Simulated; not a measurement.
NaLiMg14O15 — quadrupolar parameters

The cell is a computed structure from the Materials Project (it need not be an observed phase), atoms as given.

Space group Pmm2 (No. 25); a = 4.2816, b = 8.6242, c = 8.5318 Å.

| site | Wyckoff | site symmetry | x | y | z |
| --- | --- | --- | --- | --- | --- |
| Na | 1b | mm2 | 0.0000 | 0.5000 | 0.5036 |
| Li | 1a | mm2 | 0.0000 | 0.0000 | 0.9776 |
| Mg3 | 1b | mm2 | 0.0000 | 0.5000 | 0.9980 |
| Mg4 | 1a | mm2 | 0.0000 | 0.0000 | 0.5222 |
| Mg5 | 2h | m.. | 0.5000 | 0.2452 | 0.0011 |
| Mg7 | 2h | m.. | 0.5000 | 0.2527 | 0.4988 |
| Mg9 | 1c | mm2 | 0.5000 | 0.0000 | 0.2457 |
| Mg10 | 1d | mm2 | 0.5000 | 0.5000 | 0.2520 |
| Mg11 | 1c | mm2 | 0.5000 | 0.0000 | 0.7611 |
| Mg12 | 1d | mm2 | 0.5000 | 0.5000 | 0.7478 |
| Mg13 | 2g | m.. | 0.0000 | 0.2733 | 0.2484 |
| Mg15 | 2g | m.. | 0.0000 | 0.2506 | 0.7557 |
| O17 | 1b | mm2 | 0.0000 | 0.5000 | 0.2372 |
| O18 | 1a | mm2 | 0.0000 | 0.0000 | 0.7517 |
| O19 | 1b | mm2 | 0.0000 | 0.5000 | 0.7634 |
| O20 | 2h | m.. | 0.5000 | 0.2411 | 0.2497 |
| O22 | 2h | m.. | 0.5000 | 0.2468 | 0.7489 |
| O24 | 1c | mm2 | 0.5000 | 0.0000 | 0.0113 |
| O25 | 1d | mm2 | 0.5000 | 0.5000 | 0.0031 |
| O26 | 1c | mm2 | 0.5000 | 0.0000 | 0.4871 |
| O27 | 1d | mm2 | 0.5000 | 0.5000 | 0.4965 |
| O28 | 2g | m.. | 0.0000 | 0.2480 | 0.0076 |
| O30 | 2g | m.. | 0.0000 | 0.2277 | 0.4859 |

One atom of each set is listed.

Level of theory: DFT, r2SCAN, plane waves and PAW, scalar-relativistic, 500 eV cutoff, Γ-centred 5×3×3 k-points, Fermi–Dirac smearing 0.02 eV.

C_Q = eQV_zz/h, which is 24.18 MHz for Q = 1 b and V_zz = 10²¹ V/m²; η = (V_xx − V_yy)/V_zz. ν_Q = 3|C_Q|/[2I(2I − 1)].

²³Na: I = 3/2, Q = 104.0 mb; 6Li: I = 1, Q = -0.8080 mb; ²⁵Mg: I = 5/2, Q = 199.4 mb; ¹⁷O: I = 5/2, Q = -25.58 mb. Q values from Pyykkö, Mol. Phys. 116, 1328 (2018).

Problem. Give the quadrupolar parameters of the distinct sites.

Solution. 

```tsv
site	atoms	first shell	C_Q (MHz)	η	ν_Q (MHz)
Na	1	6 O at 2.14–2.35 Å	-5.70	0.70	2.85
Li	1	5 O at 1.93–2.16 Å	-0.002	0.31	0.004
Mg3	1	6 O at 2.00–2.17 Å	-8.97	0.31	1.34
Mg4	1	5 O at 1.96–2.16 Å	-12.8	0.01	1.92
Mg5	2	6 O at 2.12–2.20 Å	1.22	0.71	0.182
Mg7	2	6 O at 2.13–2.18 Å	-0.814	0.17	0.122
Mg9	1	4 O at 2.00–2.08 Å	28.3	0.28	4.25
Mg10	1	6 O at 2.09–2.23 Å	7.90	0.88	1.19
Mg11	1	6 O at 2.13–2.34 Å	4.55	0.18	0.682
Mg12	1	6 O at 2.14–2.18 Å	3.25	0.20	0.488
Mg13	2	5 O at 1.96–2.16 Å	-8.31	0.16	1.25
Mg15	2	6 O at 2.14–2.31 Å	3.76	0.01	0.564
O17	1	5 Mg at 1.96–2.14 Å, 1 Na at 2.27 Å	1.61	0.61	0.241
O18	1	1 Li at 1.93 Å, 5 Mg at 1.96–2.16 Å	1.28	0.32	0.192
O19	1	5 Mg at 2.00–2.15 Å, 1 Na at 2.22 Å	1.76	0.50	0.264
O20	2	6 Mg at 2.08–2.23 Å	1.71	0.02	0.256
O22	2	6 Mg at 2.13–2.18 Å	0.190	0.31	0.029
O24	1	4 Mg at 2.00–2.13 Å, 2 Li at 2.16 Å	-1.12	0.67	0.169
O25	1	6 Mg at 2.12–2.20 Å	0.674	0.72	0.101
O26	1	6 Mg at 2.06–2.34 Å	1.70	0.51	0.255
O27	1	4 Mg at 2.09–2.14 Å, 2 Na at 2.14 Å	3.23	0.09	0.485
O28	2	5 Mg at 2.07–2.17 Å, 1 Li at 2.15 Å	-1.13	0.59	0.170
O30	2	5 Mg at 1.99–2.31 Å, 1 Na at 2.35 Å	-1.99	0.39	0.298
```

At O19 and O24 V_zz points along its shortest bond, to Mg (within 1°) in each case. At Li V_zz points along its shortest bond, to O (within 1°). At O18 V_zz points along its one bond to Li (within 1°).

At this cell the r2SCAN pressure is -5 GPa, so with r2SCAN the cell would shrink if it were relaxed. The entry's cell may itself be off. With these PAW files V_zz is typically within 2 to 3 % of all-electron values, but misses above 10 % occur on Li.

Run time: the run behind this (31 atoms in its input) took 77 s (wall time) on one thread of Intel Xeon 6975P-C (Granite Rapids). Command: `dft run input.yaml --threads 1 --pin off --max-ram 2560MiB --backend cpu --events-out ev --progress --plain --runs-dir out`. The host was shared with other jobs. The program was a development build.
